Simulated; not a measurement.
# TiCo3 under changes of volume

One of the cells (11.384 Å³/atom); the others are scaled copies at fixed shape and fractional positions:

```
CELL_PARAMETERS angstrom
3.57100 0.00000 0.00000
0.00000 3.57100 0.00000
0.00000 0.00000 3.57100
ATOMIC_POSITIONS crystal
Co 0.50000 0.50000 0.00000
Co 0.50000 0.00000 0.50000
Co 0.00000 0.50000 0.50000
Ti 0.00000 0.00000 0.00000
```

| Item | Value |
| --- | --- |
| Program | unnamed code |
| Functional | PBE |
| Potentials or basis | all-electron LAPW, scalar-relativistic |
| Cutoff | 298 eV (chosen from the basis error) |
| Basis error allowed | 0.001 eV/atom |
| k mesh | 8 × 8 × 8 |
| Occupations | fermi-dirac, width 0.05 eV |
| Spin | collinear spin, ferromagnetic start |
| Starting moments | [2.0, 2.0, 2.0, 1.0] μB |

```csv
volume (Å³/atom),energy over the lowest point (meV/atom),pressure (GPa),moment (μB per cell)
10.701,45.19,16.5,0.41
10.929,25.93,10.8,0.56
11.157,14.26,5.8,0.71
11.384,5.21,5.6,2.57
11.612,0.00,1.6,2.63
11.840,?,?,?
12.067,6.02,-5.5,2.71
```

Problem. What does the run at 11.840 Å³/atom give?

Solution. Energy over the lowest point 0.45 meV/atom; pressure -2.2 GPa; moment 2.67 μB per cell.

Worked out: A Birch-Murnaghan fit of order 3 (a polynomial in V^(-2/3)) to the other rows has its minimum at 11.71 Å³/atom with B0 = V·E''(V) = 164 GPa (rough, since the energies scatter). It gives 1.02 meV/atom at 11.840 Å³/atom, against the run's 0.45, and -dE/dV = -1.9 GPa, against -2.2. The moment follows no smooth curve through the other rows.

Energies are extrapolated to zero smearing.

Caveats: the starting moments weren't kept.

The runs don't all hold the same shells in valence.

Cost: 7 timed runs behind this (PBE single point; inputs of 4 atoms) took 13 to 80 s of wall time each (median 15 s), on 4 threads of Intel Xeon Platinum 8488C (Sapphire Rapids). Launch command: `dft run input.yaml --threads 4 --pin off --max-ram 12288MiB --backend cpu --events-out ev --progress --plain --runs-dir out`. The hosts were shared, so the times are rough. The program was a development build.
